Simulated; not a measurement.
ZrSiO4: Ge on a Zr site

Level of theory: PBE, no spin polarisation, scalar-relativistic; plane waves to 420 eV (PAW set soft_2), k-mesh 2×2×2.

The relaxed host crystal (Kohn–Sham gap 4.59 eV):

```xyz
12
Lattice="-3.3388 3.3388 3.0117 3.3388 -3.3388 3.0117 3.3388 3.3388 -3.0117" Properties=species:S:1:pos:R:3 pbc="T T T"
Zr    0.0000    0.0000    0.0000
Zr    0.0000    3.3388    1.5059
Si    0.0000    0.0000    3.0117
Si    3.3388    0.0000    1.5059
O     3.3388    2.1117   -1.0862
O     4.5658    0.0000    0.4196
O     2.1117    0.0000    0.4196
O     0.0000    1.2271    1.9255
O     2.1117    3.3388    1.0862
O     3.3388    1.2271    2.5921
O     3.3388   -1.2271    2.5921
O     1.2271    0.0000    4.0980
```

Supercell of 36 atoms, rows of the matrix [[1,0,1],[0,-1,-1],[1,2,0]] times the cell vectors; Ge on a Zr site at (0.000, 0.000, 0.000) in fractions of the cell above. Atoms are relaxed at the host's cell. The cell loses 1 of its 6 Zr, so this is a heavily doped crystal.

Distances from the Ge atom (Å), by shell of the perfect crystal:

```csv
shell,perfect crystal,"relaxed, charge 0"
4 O,2.15,2.14
4 O,2.28,2.22
2 Si,3.01,2.97
```

```json
{"charge": "0", "gap of the cell on the mesh (eV)": "1.35", "carriers": "none in the bands"}
```

On this mesh the host's own supercell has a gap of 4.62 eV.

Formation energy of the neutral defect: 8.71 eV, taking atoms from and to the elements' standard states (no corrections for gases), so it belongs to those chemical potentials alone.

Relaxed cell at charge 0:

```
ZrSiO4 Ge_Zr charge 0
1.0
     0.0000    6.6775    0.0000
    -6.6775    0.0000    0.0000
     3.3388   -3.3388    9.0352
Ge Zr Si O
1 5 6 24
Direct
  0.3333 0.3333 0.6667
  0.0001 0.0001 0.0003
  0.6665 0.6665 0.3331
  0.5833 0.0833 0.1667
  0.2509 0.7509 0.5018
  0.9158 0.4158 0.8316
  0.4978 0.4978 0.9956
  0.1689 0.1689 0.3377
  0.8333 0.8333 0.6667
  0.0833 0.5833 0.1667
  0.7500 0.2500 0.5000
  0.4167 0.9167 0.8334
  0.2546 0.4361 0.8722
  0.9247 0.1080 0.2160
  0.5899 0.7730 0.5460
  0.0232 0.3396 0.0464
  0.6898 0.0060 0.3795
  0.3556 0.6698 0.7112
  0.0232 0.7068 0.0464
  0.6898 0.3736 0.3795
  0.3556 0.0414 0.7112
  0.2913 0.1080 0.2160
  0.9561 0.7730 0.5460
  0.6176 0.4361 0.8722
  0.5586 0.7420 0.1173
  0.2305 0.4121 0.4611
  0.8937 0.0768 0.7874
  0.3271 0.6435 0.2870
  0.9969 0.3111 0.6221
  0.6607 0.9769 0.9538
  0.9599 0.6435 0.2870
  0.6253 0.3111 0.6221
  0.2931 0.9769 0.9538
  0.2305 0.0490 0.4611
  0.8937 0.7106 0.7874
  0.5586 0.3753 0.1173
```

Caveats: semilocal functionals make gaps too small, which shifts levels too; small supercell, so energies and levels can be off by tenths of an eV; the atoms kept the symmetry of the start, so a distorted state could lie lower.

Run times: 4 of the runs behind this (inputs of 12 to 36 atoms) took 2.3 to 18 s of wall time each, on 8 threads of Arm Neoverse V1. Of these: PBE single point (36 atoms), 2.3 s; PBE relaxation (36 atoms), 14 s; PBE cell relaxation (12 atoms), 18 s. Launch command: `dft run input.yaml --threads 8 --pin off --max-ram 16384MiB --backend cpu --events-out ev --progress --plain --runs-dir out`. This isn't a like-for-like benchmark. The machines were shared, so the times are rough. The program was a development build.
